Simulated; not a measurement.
Point defect: Re on a W site in WS2

Theory: DFT PBE+D3(BJ), scalar-relativistic, plane waves, PAW. (420 eV cutoff, 2×2×2 k-mesh, Gaussian smearing of 0.01 eV, collinear spin)

Host crystal, relaxed:

```yaml
crystal:
  lattice:
    - [3.15972, 0.00000, 0.00000]
    - [-1.57986, 2.73639, 0.00000]
    - [0.00000, 0.00000, 16.93947]
  atoms:
    - { symbol: W, position: [0.33333, 0.66667, 0.00000] }
    - { symbol: S, position: [0.66667, 0.33333, 0.90696] }
    - { symbol: S, position: [0.66667, 0.33333, 0.09304] }
```

Supercell of 36 atoms, rows in host cell vectors: 2 -2 0; 2 4 0; 0 0 1. Atoms relax at the host's cell from a start displaced at random by 0.05 Å near the defect, so other minima may exist. The cell is small, so energies carry finite-size errors of tenths of an eV. The host's Kohn–Sham gap is 1.92 eV.

Spin-orbit coupling is left out, which matters for the bands and energies of heavy elements. Starting moments were lost in some runs.

Defect: Re on a W site at (0.333, 0.667, 0.000) of the host cell, charge 0.

Problem. Give the relaxed supercell.

Solution.
```
CELL_PARAMETERS angstrom
9.47915 -5.47279 0.00000
0.00000 10.94558 0.00000
0.00000 0.00000 16.93947
ATOMIC_POSITIONS crystal
Re 0.99974 0.16095 0.99991
W 0.49985 0.16672 0.99998
W 0.33370 0.33450 0.99995
W 0.16820 0.50173 0.99997
W 0.99979 0.66745 0.99998
W 0.83144 0.33333 0.99995
W 0.66621 0.49950 0.99997
W 0.49974 0.66668 0.99998
W 0.33342 0.83307 0.00000
W 0.16590 0.00055 0.99996
W 0.83366 0.83440 0.99996
W 0.66590 0.00057 0.99995
S 0.16699 0.16719 0.90691
S 0.66629 0.16687 0.90684
S 0.49922 0.33290 0.90680
S 0.33330 0.50038 0.90683
S 0.16625 0.66696 0.90691
S 0.99983 0.32974 0.90895
S 0.83337 0.50051 0.90689
S 0.66684 0.66717 0.90700
S 0.50036 0.83347 0.90679
S 0.33272 0.00008 0.90703
S 0.99982 0.83361 0.90684
S 0.83253 0.99989 0.90688
S 0.16692 0.16721 0.09294
S 0.66634 0.16687 0.09310
S 0.49920 0.33292 0.09314
S 0.33328 0.50034 0.09311
S 0.16621 0.66689 0.09307
S 0.99981 0.32967 0.09091
S 0.83336 0.50045 0.09305
S 0.66688 0.66720 0.09294
S 0.50044 0.83351 0.09317
S 0.33269 0.00012 0.09294
S 0.99981 0.83365 0.09312
S 0.83262 0.99999 0.09297
```
Around the defect: 4 S at 2.39 Å, 2 S at 2.40 Å. The run ended with a moment of 0.00 μB, which may not be the ground spin state.

This form isn't the usual stable structure of the compound.

Wall time of the runs with 36 atoms in the input, where recorded: PBE+D3(BJ) single point, 15 s on 4 threads of AMD EPYC 9R45 (Zen 5); PBE+D3(BJ) relaxation (2 runs), 11 to 22 min each on 4 threads of Arm Neoverse V2. Launch command: `dft run input.yaml --threads 4 --pin off --max-ram 10240MiB --backend cpu --events-out ev --progress --plain --runs-dir out`. Each time covers all that its run computed. The machines were shared, and the program was a development build.
